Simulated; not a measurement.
Wanted: the native input for a run.

| Quantity | Value |
| --- | --- |
| Task | projected density of states |
| Functional | LDA |
| Potentials or basis | built-in PAW |
| Cutoff | 420 eV (not typed: the program's choice for these potentials) |
| k mesh | 9 × 9 × 9 |
| Occupations | fermi-dirac, width 0.05 eV |
| Spin | no spin polarisation |

CaAs2Pd2:

```
Pd As Ca
1.0
    -2.15490    2.15490    5.11336
     2.15490   -2.15490    5.11336
     2.15490    2.15490   -5.11336
Pd As Ca
2 2 1
Direct
  0.25000 0.75000 0.50000
  0.75000 0.25000 0.50000
  0.62025 0.62025 0.00000
  0.37975 0.37975 0.00000
  0.00000 0.00000 0.00000
```

The cell is a database's computed one.

One way to write it, as run:

input.yaml

```yaml
crystal:
  lattice:
    - [-2.1548951894, 2.1548951894, 5.1133625126]
    - [2.1548951894, -2.1548951894, 5.1133625126]
    - [2.1548951894, 2.1548951894, -5.1133625126]
  atoms:
    - { symbol: Pd, position: [0.25, 0.75, 0.5] }
    - { symbol: Pd, position: [0.75, 0.25, 0.5] }
    - { symbol: As, position: [0.62025268, 0.62025268, 0.0] }
    - { symbol: As, position: [0.37974732, 0.37974732, 0.0] }
    - { symbol: Ca, position: [0.0, 0.0, 0.0] }
hamiltonian:
  xc: lda
  pseudopotentials: { kind: paw }
kpoints:
  mp_grid: { grid: [9, 9, 9] }
scf:
  occupations: { method: fermi_dirac, width: 0.05 }
  n_extra_bands: 12
output:
  forces: true
  stress: true
  eigenvalues: true
  dos: { projected: true, de: 0.05, nscf_kmesh: { grid: [14, 14, 14] } }
  write_density: true
  write_potential: true
  elf: true
  volumetric_format: npy
```

Potentials or basis: built-in PAW.

Command:

```bash
$ dft run input.yaml --threads 2 --pin off --max-ram 5632MiB --backend cpu --events-out ev --progress --plain --runs-dir out
```

It gave:

The pressure is -5.7 GPa, the largest force is 0.384 eV/Å and the band gap on the k mesh is none (metal or under the smearing width). The density of states at the Fermi level is 1.89 states/eV per cell.

Caveat: the PAW data sets come from PBE, with cores solved anew for the run's functional, which leaves a small shift of forces and pressure; the density of states is complete only up to the lowest level of the last band computed.

It took 41 s on 2 threads of Arm Neoverse V1 (shared host), peak memory 0.84 GiB.
